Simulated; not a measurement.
ErC2, 3 atoms in the cell. Symmetry: I4/mmm, No. 139, tetragonal system. Conventional cell: a = 3.626 Å, b = 3.626 Å, c = 6.148 Å, α = 90.00°, β = 90.00°, γ = 90.00°. Around Er (site symmetry 4/mmm) lie 10 C at 2.42 to 2.65 Å. C (site symmetry 4mm) has 1 C at 1.31 Å as nearest neighbours. The cell comes from a database or a generator and needn't be the stable form of this composition.

```yaml
Program: an electronic-structure code
Task: single point
Functional: PBEsol
Potentials_or_basis: built-in PAW
Cutoff: "420 eV (not typed: the program's choice for these potentials)"
k_mesh: 10 × 10 × 10
Occupations: fermi-dirac, width 0.05 eV
Spin: collinear spin, ferromagnetic start
Starting_moments: "[3.0, 0.0, 0.0] μB"
```

Potentials or basis: built-in PAW.

Run with:

```bash
$ dft run input.yaml --threads 2 --pin off --max-ram 5632MiB --backend cpu --events-out ev --progress --plain --runs-dir out
```

Hardware: 2 threads of Intel(R) Xeon(R) 6975P-C (Granite Rapids), on a shared host.

Question: Estimate the wall time of this run.

Answer: It took 70 s on 2 threads of Intel(R) Xeon(R) 6975P-C (Granite Rapids), with other jobs on the host, peak memory 0.74 GiB. Counts: scf iterations 41, plane waves 767, k points 282, bands 21.
